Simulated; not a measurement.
Relaxed bulk BaTiO₃:

```cif
data_structure
_symmetry_space_group_name_H-M 'R3m:H'
_symmetry_Int_Tables_number 160
_cell_length_a 5.7261
_cell_length_b 5.7261
_cell_length_c 7.0689
_cell_angle_alpha 90.000
_cell_angle_beta 90.000
_cell_angle_gamma 120.000
_cell_volume 200.73
loop_
_atom_site_label
_atom_site_type_symbol
_atom_site_symmetry_multiplicity
_atom_site_Wyckoff_symbol
_atom_site_fract_x
_atom_site_fract_y
_atom_site_fract_z
_atom_site_occupancy
Ba1 Ba 3 a 0.33333 0.66667 0.67162 1
Ti1 Ti 3 a 0.33333 0.66667 0.18585 1
O1 O 9 b 0.17021 0.34042 0.31819 1
```

Miller indices refer to the conventional cell of R3m (No. 160), a = 5.726 Å, b = 5.726 Å, c = 7.069 Å, α = 90.00°, β = 90.00°, γ = 120.00°. The bulk's gap is 2.62 eV.

The (110) slab of 7 planes, 8.7 Å thick with 15 Å of vacuum as cut; outer planes O (top) and O (bottom).

Method: DFT PBE, scalar-relativistic, plane waves, PAW. Plane waves to 420 eV, a k mesh through Γ of 7×5×1 on the computed 17-atom cell and Gaussian smearing (0.05 eV); no spin polarisation. A dipole correction removes the field between periodic images along c.

The slab isn't stoichiometric (Ba3Ti3O11), so its surface energy depends on the chemical potentials; it is given with the excess atoms taken from the element's standard state, a limit at which the compound may itself be unstable, so the figure can be too low. This cut of an insulator is polar or leaves open shells, so the slab is metallic here; real surfaces compensate by reconstruction or adsorbates. The slab's middle planes relax by over 3 % too, so it holds no bulk-like region.

With the atoms at the bulk's places:

For the slab as cut, the surface energy with the excess atoms taken from the elements is 2.61 J/m² and the gap of the slab on the mesh is none (metal or semimetal). The work function is 8.67 eV.

Problem. What changes when all atoms relax within this surface cell and its symmetry?

Solution. The energy falls by 0.824 J/m² a face, and the largest move is 0.47 Å.

* Surface energy with the excess atoms taken from the elements: 1.79 J/m²
* Gap of the slab on the mesh: none (metal or semimetal)
* Work function: 7.10 eV

```tsv
plane (bottom to top)	atoms	spacing to next, bulk (Å)	relaxed (Å)	change (%)	rumpling (Å)
1	O2	1.432	1.083	-24.4	0.004
2	BaTiO	1.432	1.643	+14.7	0.625
3	O2	1.432	1.348	-5.9	0.001
4	BaTiO	1.432	1.348	-5.9	0.000
5	O2	1.432	1.643	+14.8	0.001
6	BaTiO	1.432	1.083	-24.4	0.626
7	O2				0.004
```

Spin-orbit coupling is left out, which matters for the bands of heavy elements. Spin polarisation was left out, and a magnetic state may lie lower.

Time and hardware: 6 of the runs behind this needed 3.5 s to 11 min of wall time each (median 68 s), on 1 to 4 threads of Arm Neoverse N1 or Arm Neoverse V2 (where recorded). Of these: PBE single point (17 atoms), 96 s on 2 threads; PBE cell relaxation (5 atoms), 2 min on one thread; PBE relaxation (17 atoms), 11 min on 2 threads. Launch command of the longest: `dft run input.yaml --threads 2 --pin off --max-ram 5120MiB --backend cpu --events-out ev --progress --plain --runs-dir out`. The times give a sense of scale, and aren't a controlled comparison. Some hosts were shared, so the times are rough. The program was a development build.
